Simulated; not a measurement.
# LuB2Ru: a short molecular-dynamics run

What does LuB2Ru do over 30 steps of 2 fs at constant energy, with velocities drawn for 900 K? The cell is a database structure of 16 atoms, taken as it stands, without a relaxation.

Method: DFT PBE, plane waves, PAW, scalar-relativistic, no spin polarisation.

## Step 1: The structure to begin with

The cell holds 16 atoms (B8Lu4Ru4): a = 5.806 Å, b = 5.226 Å, c = 6.281 Å, α = 90.00°, β = 90.00°, γ = 90.00°.

Coordinates:

```
Lu Ru B
1.0
     5.80609    0.00000    0.00000
     0.00000    5.22638    0.00000
     0.00000    0.00000    6.28086
Lu Ru B
4 4 8
Direct
  0.01050 0.25000 0.16480
  0.48950 0.75000 0.66480
  0.51050 0.25000 0.33520
  0.98950 0.75000 0.83520
  0.18160 0.25000 0.68240
  0.31840 0.75000 0.18240
  0.68160 0.25000 0.81760
  0.81840 0.75000 0.31760
  0.35800 0.08400 0.96400
  0.14200 0.91600 0.46400
  0.85800 0.41600 0.53600
  0.64200 0.58400 0.03600
  0.64200 0.91600 0.03600
  0.85800 0.08400 0.53600
  0.14200 0.58400 0.46400
  0.35800 0.41600 0.96400
```

## Step 2: Molecular dynamics

input.yaml reads:

```yaml
crystal:
  lattice:
    - [5.806094, 0.0, 0.0]
    - [0.0, 5.226384, 0.0]
    - [0.0, 0.0, 6.280857]
  atoms:
    - { symbol: Lu, position: [0.0105, 0.25, 0.1648] }
    - { symbol: Lu, position: [0.4895, 0.75, 0.6648] }
    - { symbol: Lu, position: [0.5105, 0.25, 0.3352] }
    - { symbol: Lu, position: [0.9895, 0.75, 0.8352] }
    - { symbol: Ru, position: [0.1816, 0.25, 0.6824] }
    - { symbol: Ru, position: [0.3184, 0.75, 0.1824] }
    - { symbol: Ru, position: [0.6816, 0.25, 0.8176] }
    - { symbol: Ru, position: [0.8184, 0.75, 0.3176] }
    - { symbol: B, position: [0.358, 0.084, 0.964] }
    - { symbol: B, position: [0.142, 0.916, 0.464] }
    - { symbol: B, position: [0.858, 0.416, 0.536] }
    - { symbol: B, position: [0.642, 0.584, 0.036] }
    - { symbol: B, position: [0.642, 0.916, 0.036] }
    - { symbol: B, position: [0.858, 0.084, 0.536] }
    - { symbol: B, position: [0.142, 0.584, 0.464] }
    - { symbol: B, position: [0.358, 0.416, 0.964] }
kpoints:
  mp_grid: { grid: [3, 3, 3] }
magnetization:
  spin_polarized: false
scf:
  occupations: { method: fermi_dirac, width: 0.1 }
hamiltonian:
  pseudopotentials: { kind: paw }
  xc: pbe
basis:
  ecutwfc: 420
md:
  timestep: 2.0
  n_steps: 30
  ensemble: nve
  temperature: 900.0
  initial_velocities: maxwell_boltzmann
  seed: 599759
```

Run with:

```sh
> dft run input.yaml --threads 2 --pin off --max-ram 2560MiB --backend cpu --events-out ev --progress --plain --runs-dir out
```

Standard output:

```text
Warning: md: disabling space-group detection — thermal motion breaks the input geometry's symmetry, so no spatial operation reduces the k-mesh or symmetrises the density; time reversal is kept, so that k and −k are solved as one point where they differ and the mesh holds both, and exact exchange and, on two spinor components, a DFT+U term hold to it where the run has them: on two components no moment then forms, and a state that bears one, which a typed moment (crystal.atoms[].spin; refused beside efield: under a hybrid functional) reaches, can lie lower, under hf by electronvolts; crystal.symmetry.detect: false (a key that needs symmetry detection or time reversal refuses this as the deck is read) with time_reversal: false beside it drops time reversal too
Warning: RAYON_NUM_THREADS=2 ignored (pool sized by the plan → 2); use --threads N
Engine: dft, aarch64-unknown-linux-gnu
Pseudopotentials: kind: paw
Pseudopotential: Lu, paw, valence charge 25, recommended cutoff 420 eV (normal), Lu.paw
Pseudopotential: Ru, paw, valence charge 16, recommended cutoff 420 eV (normal), Ru.paw
Pseudopotential: B, paw, valence charge 3, recommended cutoff 420 eV (normal), B.paw
Functional definition: PBE
  parameter kappa = 0.804
  parameter beta = 0.06672455060314922
  exchange = pbe_x(kappa = kappa, mu = beta*pi^2/3)
  correlation = pbe_c(beta = beta)
Crystal: 16 atoms, lattice volume = 190.592 Å³
Basis set: ecut = 420 eV, 3715 PW (Γ), exchange–correlation on 80×72×90 points (8 copies of the dense FFT grid, shifted against one another)
Bands: 113, of which v1, the nominal top of the filled ones, is band 94 counted from 1 (93 counted from 0)
Symmetry: 1 space group operations
k-points: 14 of 27 (time reversal used)
Non-local potential: Lu, projectors of the file, l = 0: 3, l = 1: 2, l = 2: 2, l = 3: 3
Non-local potential: Ru, projectors of the file, l = 0: 3, l = 1: 2, l = 2: 2, l = 3: 1
Non-local potential: B, projectors of the file, l = 0: 2, l = 1: 2, l = 2: 1
PAW form: soft (Blöchl's): semilocal exchange-correlation on the pseudo side does not see the compensation charge
PAW one-centre angular grid: Lu, 590 points (default); XC on 64 Gauss nodes
PAW one-centre angular grid: Ru, 590 points (default); XC on 64 Gauss nodes
PAW one-centre angular grid: B, 110 points (default); XC on 64 Gauss nodes
Initial density: superposition of atomic densities (neutral atoms: chi_scale 0, normalization atom), corrected by the library's trained network
Initial wavefunctions: pseudopotential atomic-orbital guess
Functional: x = pbe(κ = 0.804, μ = 0.2195149727645171), c = pbe(β = 0.06672455060314922)
SCF iter   1: F=—  HF=-83702.103772 eV  |F-HF|=—  |Δ(HF+E_count)|=         —  Δρ=3.48e-3  dr2=9.64e-3  ethr=1.77e-3  ⟨swp⟩=6.3  Hψ=6472  notcnv=0  defer=42
preconditioner: auto → Kerker (q_TF=auto, 2.722 Å⁻¹)  [metal: Δε(μ)=0.103 eV  Ē_g=10.867 eV  σ=0.100 eV  W_gap=0.24  n_scr=72 (ndim 8)  ℏωp=32.7 eV  f_vac=0.000  D(μ)=9.34/eV (n_scr^D=84)]
SCF iter   2: F=—  HF=-83702.087259 eV  |F-HF|=—  |Δ(HF+E_count)|=   1.65e-2  Δρ=1.94e-3  dr2=2.93e-3  ethr=5.13e-6  ⟨swp⟩=3.0  Hψ=4525  notcnv=0  defer=60
SCF iter   3: F=—  HF=-83702.087894 eV  |F-HF|=—  |Δ(HF+E_count)|=   6.35e-4  Δρ=3.75e-4  dr2=1.26e-4  ethr=1.56e-6  ⟨swp⟩=2.2  Hψ=2808  notcnv=0  defer=60
SCF iter   4: F=—  HF=-83702.087934 eV  |F-HF|=—  |Δ(HF+E_count)|=   4.01e-5  Δρ=1.48e-4  dr2=2.01e-5  ethr=6.68e-8  ⟨swp⟩=2.2  Hψ=2830  notcnv=0  defer=60
SCF iter   5: F=—  HF=-83702.087981 eV  |F-HF|=—  |Δ(HF+E_count)|=   4.71e-5  Δρ=4.24e-5  dr2=1.98e-6  ethr=1.07e-8  ⟨swp⟩=2.7  Hψ=3609  notcnv=0  defer=60
SCF iter   6: F=—  HF=-83702.087976 eV  |F-HF|=—  |Δ(HF+E_count)|=   4.90e-6  Δρ=2.40e-5  dr2=6.89e-7  ethr=1.05e-9  ⟨swp⟩=3.0  Hψ=3513  notcnv=0  defer=60
SCF iter   7: F=—  HF=-83702.087976 eV  |F-HF|=—  |Δ(HF+E_count)|=   4.58e-8  Δρ=5.16e-6  dr2=5.63e-8  ethr=3.66e-10  ⟨swp⟩=2.3  Hψ=3144  notcnv=0  defer=60
SCF iter   8: F=-83702.087976 eV  HF=-83702.087976 eV  |F-HF|=6.72e-9  |Δ(HF+E_count)|=  4.66e-10  Δρ=2.59e-6  dr2=9.60e-9  ethr=8.51e-12  ⟨swp⟩=6.7  Hψ=8683  notcnv=0
SCF 1 converged in 8 iterations: F = -83702.087976 eV  dr2 = 9.60e-9
md step     0: t =     0.00 fs  T =   900.0 K  F+E_penalty+E_count = -83702.08797644 eV  E_kin = 1.745010 eV  conserved = -83700.34296646 eV  (8 SCF iters)
[... from here on, the SCF cycles and remarks between the steps are left out, and one step in 2 is shown ...]
md step     1: t =     2.00 fs  T =   890.3 K  F+E_penalty+E_count = -83702.06892663 eV  E_kin = 1.726181 eV  conserved = -83700.34274545 eV  (10 SCF iters)
md step     3: t =     6.00 fs  T =   790.9 K  F+E_penalty+E_count = -83701.87504933 eV  E_kin = 1.533570 eV  conserved = -83700.34147901 eV  (10 SCF iters)
md step     5: t =    10.00 fs  T =   623.2 K  F+E_penalty+E_count = -83701.54770686 eV  E_kin = 1.208401 eV  conserved = -83700.33930600 eV  (6 SCF iters)
md step     7: t =    14.00 fs  T =   458.0 K  F+E_penalty+E_count = -83701.22496434 eV  E_kin = 0.888071 eV  conserved = -83700.33689321 eV  (5 SCF iters)
md step     9: t =    18.00 fs  T =   370.7 K  F+E_penalty+E_count = -83701.05452188 eV  E_kin = 0.718680 eV  conserved = -83700.33584187 eV  (6 SCF iters)
md step    11: t =    22.00 fs  T =   392.2 K  F+E_penalty+E_count = -83701.09780930 eV  E_kin = 0.760438 eV  conserved = -83700.33737125 eV  (5 SCF iters)
md step    13: t =    26.00 fs  T =   476.7 K  F+E_penalty+E_count = -83701.26458334 eV  E_kin = 0.924282 eV  conserved = -83700.34030156 eV  (6 SCF iters)
md step    15: t =    30.00 fs  T =   536.7 K  F+E_penalty+E_count = -83701.38266016 eV  E_kin = 1.040663 eV  conserved = -83700.34199694 eV  (5 SCF iters)
md step    17: t =    34.00 fs  T =   519.0 K  F+E_penalty+E_count = -83701.34775269 eV  E_kin = 1.006344 eV  conserved = -83700.34140908 eV  (5 SCF iters)
md step    19: t =    38.00 fs  T =   435.6 K  F+E_penalty+E_count = -83701.18458352 eV  E_kin = 0.844551 eV  conserved = -83700.34003244 eV  (5 SCF iters)
md step    21: t =    42.00 fs  T =   325.9 K  F+E_penalty+E_count = -83700.97088061 eV  E_kin = 0.631816 eV  conserved = -83700.33906501 eV  (5 SCF iters)
md step    23: t =    46.00 fs  T =   223.3 K  F+E_penalty+E_count = -83700.77103063 eV  E_kin = 0.433003 eV  conserved = -83700.33802746 eV  (6 SCF iters)
md step    25: t =    50.00 fs  T =   162.4 K  F+E_penalty+E_count = -83700.65182495 eV  E_kin = 0.314855 eV  conserved = -83700.33697040 eV  (5 SCF iters)
md step    27: t =    54.00 fs  T =   174.5 K  F+E_penalty+E_count = -83700.67539809 eV  E_kin = 0.338415 eV  conserved = -83700.33698343 eV  (5 SCF iters)
md step    29: t =    58.00 fs  T =   257.5 K  F+E_penalty+E_count = -83700.83795410 eV  E_kin = 0.499324 eV  conserved = -83700.33863047 eV  (5 SCF iters)
md step    30: t =    60.00 fs  T =   311.4 K  F+E_penalty+E_count = -83700.94348756 eV  E_kin = 0.603853 eV  conserved = -83700.33963498 eV  (8 SCF iters)
SCF converged after 8 iterations
Free energy (F): -83700.943488 eV
Harris-Foulkes:  -83700.943488 eV  (|F-HF|=1.36e-8)
Internal energy: -83700.649588 eV  (E = F + TS)
E sigma→0 (E₀):  -83700.796538 eV
Entropy (-TS):   -0.293900 eV (-18.369 meV/atom)
Fermi energy:    18.024160 eV
--- Per-component energies (eV) ---
  E_band       = 221.651374
  E_kinetic    = 4147.209704
  E_local      = -31494.049833  (includes V_loc(G=0)·N_el)
  E_nonlocal   = 3759.655075
  E_hartree    = 12811.926055
  E_xc         = -1906.724325
  E_vxc        = -2315.192787  (∫ρ·V_xc dr)
  E_paw        = -43967.629855  (= ΣΔE_a)
  E_vpaw       = 500.182416  (= ΣTr[D̂ρ^β])
  E_aug_tail   = -0.000594  (compensation charges beyond the density's cutoff)
  E_ewald      = -27051.035815
  E_smearing   = -0.293900  (= −TS)
  E_closure    = 0.000000  (closes the sum)
  Σ components = -83700.943488   (vs F -83700.943488, Δ=0.00e0)
--- Forces (eV/Å), atoms counted from 1 ---
  atom   1  Lu    -0.42584182    -0.30778936     1.76724267
  atom   2  Lu    -2.01565375    -0.27979325     1.34728398
  atom   3  Lu     0.06006474     0.88641327    -0.59216126
  atom   4  Lu    -0.52646958     0.87862880     0.81944558
  atom   5  Ru    -0.40339721     0.17900800     0.23827660
  atom   6  Ru    -0.06052633    -2.15204837    -0.46568049
  atom   7  Ru    -0.81738732     0.56806316    -0.45551055
  atom   8  Ru     1.24408417    -0.90667688    -0.81926436
  atom   9  B      0.67913082     0.72202909    -0.04988129
  atom  10  B     -1.09974694     0.90583661    -0.78045235
  atom  11  B      0.69941740    -0.40957948    -0.44795279
  atom  12  B      0.55022636    -0.18706775    -0.69545331
  atom  13  B      0.20262116    -0.37564583     0.63691025
  atom  14  B      0.25118649     0.32858704     0.17857173
  atom  15  B      0.47210248    -0.42749173    -0.73646612
  atom  16  B      1.19021666     0.57748239     0.05512344
  max |Σ_I F_I| component: 4.43e-5 eV/Å
--- MD trajectory: 30 steps, t = 0.0 → 60.0 fs ---
  final state: T = 311.4 K   F+E_penalty+E_count = -83700.94348756 eV   E_kin = 0.603853 eV
  conserved energy: peak-to-peak 7.125e-3 eV (4.453e-4 eV/atom) over 60.0 fs
```

It took 12 min on 2 threads of Arm Neoverse V1, shared host; peak memory 0.94 GiB.

## Step 3: The trajectory

The trajectory, every 2 steps (energies from step 0); msd is the mean square displacement from the start, the centre of mass held:

```tsv
time (fs)	T (K)	potential energy change (meV/atom)	total energy change (meV/atom)	msd Ru (Å²)	msd B (Å²)	msd Lu (Å²)
0.0	900	0.0	0.00	0.000	0.000	0.000
4.0	853	5.8	0.05	0.000	0.003	0.000
8.0	712	23.0	0.16	0.002	0.010	0.001
12.0	535	44.5	0.31	0.003	0.018	0.002
16.0	401	60.9	0.43	0.006	0.024	0.003
20.0	369	64.8	0.42	0.008	0.024	0.004
24.0	432	57.0	0.26	0.011	0.020	0.006
28.0	515	46.8	0.10	0.013	0.014	0.007
32.0	538	43.9	0.06	0.015	0.010	0.009
36.0	483	50.7	0.14	0.017	0.009	0.011
40.0	382	63.0	0.22	0.018	0.012	0.012
44.0	272	76.4	0.27	0.018	0.017	0.013
48.0	185	87.0	0.34	0.018	0.021	0.015
52.0	158	90.3	0.39	0.017	0.022	0.015
56.0	209	84.0	0.33	0.016	0.021	0.016
60.0	311	71.5	0.21	0.014	0.018	0.016
```

time (fs), T (K) and a bar:
```
      0.0        900 ##############################
      2.0        890 ##############################
      6.0        791 ##########################
      8.0        712 ######################
     10.0        623 ###################
     14.0        458 ############
     16.0        401 ##########
     18.0        371 #########
     20.0        369 #########
     24.0        432 ###########
     26.0        477 #############
     28.0        515 ##############
     32.0        538 ###############
     34.0        519 ###############
     36.0        483 #############
     40.0        382 #########
     42.0        326 #######
     44.0        272 #####
     46.0        223 ###
     50.0        162 
     52.0        158 
     54.0        175 #
     58.0        258 ####
     60.0        311 ######
```

Pair distribution over the second half of the run:

```tsv
r (Å)	g B–B	g Lu–B	g Ru–B
0.68	0.00	0.00	0.00
0.84	0.00	0.00	0.00
1.00	0.00	0.00	0.00
1.16	0.00	0.00	0.00
1.32	0.00	0.00	0.00
1.48	0.00	0.00	0.00
1.64	2.30	0.00	0.00
1.80	4.11	0.00	0.00
1.96	1.72	0.00	0.09
2.12	0.23	0.00	4.72
2.28	0.00	0.00	7.98
2.44	0.00	1.41	1.36
```

First peaks of g(r) (not always the tallest), and, where a minimum follows, the mean number of second-named atoms round a first-named one up to the next minimum:

```tsv
pair	peak (Å)	height	minimum (Å)	neighbours
B–B	1.72	4.7	2.20	2.0
Ru–B	2.20	8.6	-	-
```

## Step 4: Snapshots as a file

Extended XYZ, with forces in eV/Å:

```xyz
16
Lattice="5.806 0.000 0.000 0.000 5.226 0.000 0.000 0.000 6.281" Properties=species:S:1:pos:R:3:forces:R:3 pbc="T T T" time_fs=10.0 T=623 dE=0.5403
Lu    0.051    1.314    1.014    0.255    0.182    0.004
Lu    2.889    3.917    4.153   -0.709   -0.049    0.464
Lu    2.955    1.282    2.117    0.060    0.780   -0.116
Lu    5.748    3.902    5.246    0.746    0.348   -0.531
Ru    1.042    1.284    4.281    0.475    0.381   -0.093
Ru    1.830    3.977    1.173    0.690   -0.872   -0.934
Ru    3.946    1.279    5.160    0.583    0.899   -0.338
Ru    4.719    3.959    2.022    0.062   -0.874   -0.399
B     2.211    0.476    6.057   -1.089   -0.209    0.058
B     0.677    4.800    2.748    0.965    0.395    1.822
B     5.080    2.187    3.318   -0.560   -0.011    0.402
B     3.856    3.067    0.186   -1.756   -0.272    0.470
B     3.706    4.819    0.295    0.018   -0.332   -0.644
B     4.998    0.455    3.394    0.102   -0.036   -0.153
B     0.820    3.031    2.873   -0.353   -0.149    0.145
B     2.088    2.233    6.064    0.511   -0.180   -0.157
16
Lattice="5.806 0.000 0.000 0.000 5.226 0.000 0.000 0.000 6.281" Properties=species:S:1:pos:R:3:forces:R:3 pbc="T T T" time_fs=20.0 T=369 dE=1.0364
Lu    0.041    1.321    0.993    0.458    0.279   -0.071
Lu    2.931    3.915    4.133   -1.275   -0.106    0.649
Lu    2.946    1.262    2.129    0.180    1.245   -0.013
Lu    5.754    3.887    5.243    0.773    0.455   -0.280
Ru    1.034    1.265    4.274    0.989    0.646    0.245
Ru    1.818    4.027    1.193    0.453   -1.412   -0.821
Ru    3.940    1.260    5.182    1.120    1.266   -0.927
Ru    4.688    3.990    2.046    0.153   -1.318   -0.984
B     2.252    0.494    6.065   -1.878   -0.102    0.037
B     0.613    4.843    2.732    1.765   -0.181    1.782
B     5.130    2.198    3.303   -1.353   -0.261    0.602
B     3.837    3.060    0.185   -1.601   -0.025    0.577
B     3.685    4.823    0.310    0.408   -0.604   -0.671
B     5.023    0.467    3.409   -0.511    0.119   -0.083
B     0.787    3.001    2.843    0.229    0.535    0.053
B     2.141    2.276    6.062    0.091   -0.538   -0.094
16
Lattice="5.806 0.000 0.000 0.000 5.226 0.000 0.000 0.000 6.281" Properties=species:S:1:pos:R:3:forces:R:3 pbc="T T T" time_fs=30.0 T=537 dE=0.7053
Lu    0.035    1.331    0.972    0.261    0.124    0.562
Lu    2.967    3.912    4.117   -1.708   -0.091    0.887
Lu    2.939    1.248    2.140    0.108    1.315   -0.292
Lu    5.765    3.874    5.239    0.297    0.373    0.113
Ru    1.034    1.252    4.270    0.729    1.024    0.443
Ru    1.810    4.063    1.205    0.128   -1.703   -0.712
Ru    3.944    1.253    5.196    0.609    0.888   -0.849
Ru    4.659    4.009    2.061    1.216   -1.090   -0.893
B     2.143    0.502    6.075   -0.415   -0.144   -0.149
B     0.690    4.870    2.864    0.693   -0.779    0.352
B     5.072    2.193    3.337   -0.623    0.194    0.295
B     3.687    3.050    0.232    0.028    0.244    0.304
B     3.693    4.783    0.268   -0.073    0.166   -0.374
B     5.007    0.484    3.415   -0.335   -0.325   -0.195
B     0.768    3.013    2.823   -0.014    0.463    0.475
B     2.197    2.274    6.052   -0.900   -0.659    0.034
16
Lattice="5.806 0.000 0.000 0.000 5.226 0.000 0.000 0.000 6.281" Properties=species:S:1:pos:R:3:forces:R:3 pbc="T T T" time_fs=40.0 T=382 dE=1.0083
Lu    0.029    1.341    0.954   -0.251    0.104    1.407
Lu    2.993    3.908    4.106   -2.004   -0.196    1.273
Lu    2.931    1.242    2.149   -0.166    1.172   -0.680
Lu    5.777    3.863    5.235   -0.042    0.407    0.374
Ru    1.042    1.249    4.270   -0.163    1.368    0.421
Ru    1.803    4.084    1.209   -0.200   -1.784   -0.667
Ru    3.954    1.254    5.201   -0.129    0.656   -0.589
Ru    4.641    4.017    2.067    1.650   -0.989   -0.924
B     1.997    0.496    6.072    1.107   -0.372   -0.152
B     0.828    4.832    3.027   -0.607   -0.623   -1.130
B     4.961    2.201    3.397    0.597    0.162   -0.192
B     3.538    3.060    0.305    1.317    0.115   -0.197
B     3.697    4.753    0.196   -0.332    0.559    0.364
B     4.967    0.477    3.405    0.435   -0.303   -0.132
B     0.748    3.062    2.843   -0.166   -0.085    0.727
B     2.179    2.216    6.043   -1.047   -0.192    0.097
16
Lattice="5.806 0.000 0.000 0.000 5.226 0.000 0.000 0.000 6.281" Properties=species:S:1:pos:R:3:forces:R:3 pbc="T T T" time_fs=50.0 T=162 dE=1.4362
Lu    0.022    1.351    0.943   -0.557    0.040    1.852
Lu    3.009    3.903    4.101   -2.089   -0.334    1.557
Lu    2.923    1.242    2.155   -0.287    1.004   -0.812
Lu    5.790    3.854    5.233   -0.256    0.595    0.623
Ru    1.047    1.259    4.273   -0.771    0.964    0.002
Ru    1.794    4.087    1.208   -0.331   -1.923   -0.593
Ru    3.962    1.262    5.201   -0.708    0.679   -0.465
Ru    4.638    4.016    2.065    1.496   -1.010   -0.970
B     1.942    0.456    6.058    1.514   -0.484    0.049
B     0.918    4.748    3.099   -1.174    0.698   -1.358
B     4.899    2.220    3.441    1.246   -0.285   -0.555
B     3.493    3.075    0.359    1.040   -0.431   -0.851
B     3.673    4.768    0.154   -0.303    0.219    0.832
B     4.961    0.447    3.386    0.690    0.309    0.179
B     0.717    3.101    2.922    0.055   -0.993    0.220
B     2.080    2.148    6.046    0.433    0.953    0.290
16
Lattice="5.806 0.000 0.000 0.000 5.226 0.000 0.000 0.000 6.281" Properties=species:S:1:pos:R:3:forces:R:3 pbc="T T T" time_fs=60.0 T=311 dE=1.1445
Lu    0.013    1.362    0.943   -0.426   -0.308    1.767
Lu    3.012    3.896    4.105   -2.016   -0.280    1.347
Lu    2.914    1.248    2.157    0.060    0.886   -0.592
Lu    5.800    3.849    5.235   -0.526    0.879    0.819
Ru    1.047    1.277    4.278   -0.403    0.179    0.238
Ru    1.783    4.072    1.201   -0.061   -2.152   -0.466
Ru    3.964    1.276    5.197   -0.817    0.568   -0.456
Ru    4.650    4.006    2.053    1.244   -0.907   -0.819
B     2.012    0.385    6.046    0.679    0.722   -0.050
B     0.907    4.718    3.055   -1.100    0.906   -0.780
B     4.940    2.216    3.439    0.699   -0.410   -0.448
B     3.540    3.059    0.343    0.550   -0.187   -0.695
B     3.626    4.801    0.181    0.203   -0.376    0.637
B     5.011    0.440    3.379    0.251    0.329    0.179
B     0.692    3.063    3.018    0.472   -0.427   -0.736
B     2.014    2.151    6.070    1.190    0.577    0.055
```

## Step 5: What came out

| quantity | value |
| --- | --- |
| length | 30 steps of 2 fs |
| temperature, first and last step | 900 and 311 K |
| temperature, second half | mean 323 K, from 158 to 538 K |
| potential energy, second half | +70 meV/atom from the start |
| largest change of the total energy | 0.45 meV/atom |
| mean square displacement, second half | Ru 0.017, B 0.016, Lu 0.013 Å² |

What this shows: The temperature starts at 900 K and averages 323 K in the second half, where it ranges from 158 to 538 K. The total energy strays from its start by at most 0.45 meV/atom, 0.8 % of the mean kinetic energy, which is good for a step of 2 fs. No atom gets farther than 0.29 Å from its start, with the drift of the whole removed, against a typical distance of 2.0 Å between sites at the start. Averages from a run of 60 fs with 16 atoms are rough.
